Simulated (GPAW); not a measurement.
Here is a GPAW 26.7.0 calculation.

Contents of run.py:

```python
from ase.calculators.mixing import SumCalculator
from ase.filters import FrechetCellFilter
from ase.io import read, write
from ase.optimize import BFGS
from dftd4.ase import DFTD4
from gpaw import GPAW, PW

atoms = read('POSCAR')
atoms.set_initial_magnetic_moments([1.0, 1.0])

calc = GPAW(mode=PW(600),
            xc='MGGA_X_R2SCAN+MGGA_C_R2SCAN',
            kpts={'size': (8, 8, 4), 'gamma': True},
            occupations={'name': 'fermi-dirac', 'width': 0.05},
            nbands=29,
            convergence={'density': 1e-05, 'energy': 1e-05},
            maxiter=150,
            txt='gpaw.txt')
atoms.calc = SumCalculator([calc, DFTD4(method='r2scan')])
opt = BFGS(FrechetCellFilter(atoms), trajectory='relax.traj', logfile='-')
done = opt.run(fmax=0.02, steps=40)
calc.write('gs.gpw')
write('result.traj', atoms)
print('Converged:', done)
print('Cell:', atoms.cell.cellpar().round(4))
print('Volume:', round(atoms.get_volume(), 4))
print(atoms.get_scaled_positions().round(5))
```

The input POSCAR:

```
Ni
1.0
    2.4480228978      0.0000000000      0.0000000000
   -1.2240114489      2.1200500186      0.0000000000
    0.0000000000      0.0000000000      4.0728075700
Ni
2
Direct
    0.6666666667      0.3333333333      0.7500000000
    0.3333333333      0.6666666667      0.2500000000
```

Potentials or basis: GPAW PAW data sets (gpaw-data 1.2.1), pw.

Launch:

```bash
$ OMP_NUM_THREADS=1 python run.py
```

(1) Estimate the band gap on the k mesh.

(2) Predict the dispersion energy per atom.

Results:

(1) none (metal or under the smearing width).

(2) -0.159 eV.

Caveat: the k mesh is coarse (spacing up to 0.39 Å⁻¹), so the values aren't converged; each step starts from the last one's moments, so a moment once lost doesn't come back; the real-space grid changes only in steps as the cell moves.

The r2SCAN+D4 cell relaxation behind this (2 atoms in its input) took 10 min of wall time on one thread of Arm Neoverse V1. The host was shared, so the time is rough.
